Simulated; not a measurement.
## Cu2S under changes of volume

One of the cells (14.269 Å³/atom); the others are scaled copies at fixed shape and fractional positions:

```
Cu S
1.0
     0.00000    2.77648    2.77648
     2.77648    0.00000    2.77648
     2.77648    2.77648    0.00000
Cu S
2 1
Direct
  0.25000 0.25000 0.25000
  0.75000 0.75000 0.75000
  0.00000 0.00000 0.00000
```

The cell comes from a database or a generator and needn't be the stable form of this composition.

```yaml
Program: an electronic-structure code
Functional: PBE
Potentials_or_basis: built-in PAW
Cutoff: "420 eV (not typed: the program's choice for these potentials)"
k_mesh: 8 × 8 × 8
Occupations: fermi-dirac, width 0.05 eV
Spin: no spin polarisation
```

| volume (Å³/atom) | energy over the lowest point (meV/atom) | pressure (GPa) |
| --- | --- | --- |
| 13.413 | 26.55 | 8.8 |
| 13.698 | 13.37 | 6.0 |
| 13.984 | 4.89 | 3.5 |
| 14.269 | ? | ? |
| 14.554 | 0.00 | -0.6 |
| 14.840 | 2.71 | -2.4 |
| 15.125 | 8.34 | -3.9 |

Question: What does the run at 14.269 Å³/atom give?

Answer: Energy over the lowest point 0.59 meV/atom; pressure 1.3 GPa.

Worked out: A Birch-Murnaghan fit of order 3 (a polynomial in V^(-2/3)) to the other rows has its minimum at 14.46 Å³/atom with B0 = V·E''(V) = 97 GPa and B' = 5.0. It gives 0.59 meV/atom at 14.269 Å³/atom, against the run's 0.59, and -dE/dV = 1.3 GPa, against 1.3.

Energies are extrapolated to zero smearing.

Caveats: the run has no spin polarisation.

Timing: 7 timed runs behind this (PBE single point; inputs of 3 atoms) needed 1.6 to 2.2 s of wall time each (median 1.9 s), on one thread of Intel Xeon at 2.3 GHz. Launch command: `dft run input.yaml --threads 1 --pin off --max-ram 3584MiB --backend cpu --events-out ev --progress --plain --runs-dir out`. The hosts were shared with other jobs. The program was a development build.
